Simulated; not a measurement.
SnAs under changes of volume

One of the cells (22.918 Å³/atom); the others are scaled copies at fixed shape and fractional positions:

```
Sn As
1.0
     0.00000    2.84050    2.84050
     2.84050    0.00000    2.84050
     2.84050    2.84050    0.00000
Sn As
1 1
Direct
  0.00000 0.00000 0.00000
  0.50000 0.50000 0.50000
```

```yaml
Program: an electronic-structure code
Functional: LDA
Potentials_or_basis: all-electron LAPW, scalar-relativistic
Cutoff: 228 eV (chosen from the basis error)
Basis_error_allowed: 0.001 eV/atom
k_mesh: 8 × 8 × 8
Occupations: fermi-dirac, width 0.05 eV
Spin: no spin polarisation
```

| volume (Å³/atom) | energy over the lowest point (meV/atom) | pressure (GPa) |
| --- | --- | --- |
| 21.543 | 17.95 | 4.9 |
| 22.002 | 6.92 | 2.9 |
| 22.460 | 1.15 | 1.2 |
| 22.918 | 0.00 | -0.3 |
| 23.377 | ? | ? |
| 23.835 | 9.82 | -3.0 |
| 24.294 | 20.08 | -4.1 |

Q: What does the run at 23.377 Å³/atom give?

A: Energy over the lowest point 3.01 meV/atom; pressure -1.7 GPa.

Worked out: A Birch-Murnaghan fit of order 3 (a polynomial in V^(-2/3)) to the other rows has its minimum at 22.81 Å³/atom with B0 = V·E''(V) = 75 GPa and B' = 4.2. It gives 3.03 meV/atom at 23.377 Å³/atom, against the run's 3.01, and -dE/dV = -1.7 GPa, against -1.7.

Energies are extrapolated to zero smearing.

Time and hardware: 7 timed runs behind this (LDA single point; inputs of 2 atoms) took 7.8 to 9.7 s of wall time each (median 8 s), on one thread of Arm Neoverse V1. Launch command: `dft run input.yaml --threads 1 --pin off --max-ram 3072MiB --backend cpu --events-out ev --progress --plain --runs-dir out`. The hosts were shared, so the times are rough. The program was a development build.
